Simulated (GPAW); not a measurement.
A run of GPAW 26.7.0 is set up as follows.

run.py

```python
from ase.filters import FrechetCellFilter
from ase.io import read, write
from ase.optimize import BFGS
from gpaw import GPAW, PW

atoms = read('POSCAR')

calc = GPAW(mode=PW(800),
            xc='PBE',
            kpts={'size': (9, 9, 9), 'gamma': True},
            occupations={'name': 'fermi-dirac', 'width': 0.05},
            nbands=11,
            convergence={'density': 1e-05, 'forces': 0.0001},
            maxiter=150,
            txt='gpaw.txt')
atoms.calc = calc
opt = BFGS(FrechetCellFilter(atoms), trajectory='relax.traj', logfile='-')
done = opt.run(fmax=0.02, steps=60)
calc.write('gs.gpw')
write('result.traj', atoms)
print('Converged:', done)
print('Cell:', atoms.cell.cellpar().round(4))
print('Volume:', round(atoms.get_volume(), 4))
print(atoms.get_scaled_positions().round(5))
```

POSCAR

```
BeS
1.0
    0.0000000000      2.4250000000      2.4250000000
    2.4250000000      0.0000000000      2.4250000000
    2.4250000000      2.4250000000      0.0000000000
S Be
1 1
Direct
    0.7500000000      0.7500000000      0.7500000000
    0.0000000000      0.0000000000      0.0000000000
```

Potentials or basis: GPAW PAW data sets (gpaw-data 1.2.1), pw.

Run with:

```sh
$ OMP_NUM_THREADS=1 python run.py
```

Task: What does it give for the space group after relaxing (to 0.05 Å)?

Result: F-43m (No. 216).

Task: Estimate the band gap on the k mesh.

Result: 3.24 eV, indirect (least direct gap 5.65 eV).

Task: What does it give for the relaxed volume?

Result: 14.59 Å³/atom.

Task: Estimate the relaxed cell.

Result: a = 3.455 Å, b = 3.455 Å, c = 3.455 Å, α = 60.00°, β = 60.00°, γ = 60.00°.

Step by step:
| step | energy change (eV) | largest force (eV/Å) | pressure (GPa) | volume (Å³) |
| --- | --- | --- | --- | --- |
| 1 | 0.0000 | 0.0000 | 2.24 | 28.52 |
| 2 | -0.0016 | 0.0000 | 1.81 | 28.64 |
| 3 | -0.0047 | 0.0000 | 0.04 | 29.17 |

Caveat: the real-space grid changes only in steps as the cell moves; an odd mesh through Γ misses points on the zone boundary, where band edges often lie. Expect the measured gap to be larger: semilocal functionals such as PBE lack the derivative discontinuity.

Cost: the PBE cell relaxation behind this (2 atoms in its input) needed 35 s of wall time on one thread of Arm Neoverse V1. The host was shared with other jobs.
